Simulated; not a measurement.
Crystal: TiAl3.

```xyz
4
Lattice="-1.9111 1.9111 4.2807 1.9111 -1.9111 4.2807 1.9111 1.9111 -4.2807" Properties=species:S:1:pos:R:3 pbc="T T T"
Ti    0.0000    0.0000    0.0000
Al    1.9111    0.0000    2.1403
Al    0.0000    1.9111    2.1403
Al    0.0000    0.0000    4.2807
```

The cell comes from a database or a generator and needn't be the stable form of this composition.

Base run:

| Property | Result |
| --- | --- |
| Program | unnamed code |
| Functional | r2SCAN |
| Potentials or basis | all-electron LAPW, scalar-relativistic |
| Cutoff | 196 eV (chosen from the basis error) |
| Basis error allowed | 0.002 eV/atom |
| k mesh | 10 × 10 × 10 |
| Occupations | fermi-dirac, width 0.05 eV |
| Spin | no spin polarisation |

Its results: pressure 0.2 GPa.

After a change of settings the same cell gave: pressure -3.5 GPa. Which change was it?
A. functional from r2SCAN to LDA
B. functional from r2SCAN to PBE
C. functional from r2SCAN to PBEsol

A.

Wall time of the runs with 4 atoms in the input: PBE band structure, 18 s; LDA band structure, 18 s; PBEsol band structure, 18 s; r2SCAN band structure, 20 s. They ran on 2 threads of Arm Neoverse V2. This isn't a like-for-like benchmark. The hosts were shared, and the program was a development build.
